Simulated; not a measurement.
A run of the program:

File input.yaml:

```yaml
crystal:
  lattice:
    - [-2.254859, 2.254859, 6.859903]
    - [2.254859, -2.254859, 6.859903]
    - [2.254859, 2.254859, -6.859903]
  atoms:
    - { symbol: Cu, position: [0.0, 0.0, 0.0] }
    - { symbol: Cl, position: [0.0, 0.5, 0.5] }
    - { symbol: Cl, position: [0.5, 0.0, 0.5] }
kpoints:
  mp_grid: { grid: [5, 5, 5] }
scf:
  occupations: { method: fermi_dirac, width: 0.03 }
hamiltonian:
  xc: pbesol
  pseudopotentials: { kind: all_electron, lapw: { basis_error: 0.002 } }
output:
  forces: true
  stress: true
  eigenvalues: true
```

Potentials or basis: all-electron LAPW, scalar-relativistic.

Command:

```bash
$ dft run input.yaml --threads 2 --pin off --max-ram 8192MiB --backend cpu --events-out ev --progress --plain --runs-dir out
```

Hardware: 2 threads of Intel(R) Xeon(R) Platinum 8488C (Sapphire Rapids), on a shared host.

Problem. Estimate the wall time of this run.

Solution. Wall time 6.9 s on 2 threads of Intel(R) Xeon(R) Platinum 8488C (Sapphire Rapids) (shared host), peak memory 0.45 GiB. Counts: scf iterations 9, plane waves 1551, k points 18, bands 30.
